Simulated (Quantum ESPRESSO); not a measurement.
MgZnO2: band structure with LDA

MgZnO2:

```xyz
4
Lattice="3.3057 0.0000 0.0000 -1.6529 2.8628 0.0000 0.0000 0.0000 5.2091" Properties=species:S:1:pos:R:3 pbc="T T T"
Zn    1.6529    0.9543    0.0166
Mg    0.0000    1.9085    2.5876
O     1.6529    0.9543    2.0281
O     0.0000    1.9085    4.5982
```

The cell comes from a database or a generator and needn't be the stable form of this composition.

```
Program                     : Quantum ESPRESSO 7.5
Task                        : band structure
Functional                  : LDA
Potentials or basis         : GBRV 1.5 LDA
Cutoff                      : 762 eV
Density cutoff              : 6095 eV
k mesh                      : 9 × 9 × 5
Occupations                 : fermi-dirac, width 0.05 eV
Spin                        : no spin polarisation
Form of the LDA correlation : PZ81
Mixing beta                 : 0.5
Most SCF iterations         : 120
SCF threshold               : 8e-10 Ry
```

```
Pressure                : -9.4 GPa
Largest force           : 0.208 eV/Å
Band gap on the k mesh  : 1.66 eV, direct
Band gap along the path : 1.66 eV, direct
```

Forces in eV/Å, atoms in the order of the input:
```
Zn   0.000  0.000  0.051
Mg   0.000  0.000  0.004
O    0.000  0.000 -0.208
O    0.000  0.000  0.153
```

Stress tensor (GPa, compression positive):
```
-9.43  0.00  0.00
 0.00 -9.43  0.00
 0.00  0.00 -9.25
```

Levels at the corners of the path, in eV from the valence-band top:
```tsv
point	band 17	band 18	band 19	band 20	band 21	band 22	band 23	band 24	band 25	band 26
Γ	-1.19	-1.19	-0.18	0.00	0.00	1.66	6.51	8.67	12.94	12.94
M	-2.72	-2.42	-1.86	-1.22	-0.73	6.29	7.05	7.58	9.61	11.49
K	-3.42	-2.32	-1.87	-1.56	-1.53	7.61	7.64	7.88	8.91	10.83
Γ	-1.19	-1.19	-0.18	0.00	0.00	1.66	6.51	8.67	12.94	12.94
A	-1.37	-1.10	-1.10	-0.06	-0.06	3.73	4.85	10.92	11.09	12.71
L	-2.95	-1.59	-1.55	-1.01	-0.75	5.93	6.36	8.40	9.74	11.05
H	-2.97	-2.57	-2.04	-1.09	-0.75	7.66	8.06	8.10	8.60	8.86
A	-1.37	-1.10	-1.10	-0.06	-0.06	3.73	4.85	10.92	11.09	12.71
L	-2.95	-1.59	-1.55	-1.01	-0.75	5.93	6.36	8.40	9.74	11.05
M	-2.72	-2.42	-1.86	-1.22	-0.73	6.29	7.05	7.58	9.61	11.49
K	-3.42	-2.32	-1.87	-1.56	-1.53	7.61	7.64	7.88	8.91	10.83
H	-2.97	-2.57	-2.04	-1.09	-0.75	7.66	8.06	8.10	8.60	8.86
```

Wall time 76 s on 2 MPI ranks on AMD EPYC 7R43 64-Core Processor (Zen 3) (shared host), peak memory 0.4 GiB a rank.

Expect the measured gap to be larger: semilocal functionals such as LDA lack the derivative discontinuity.
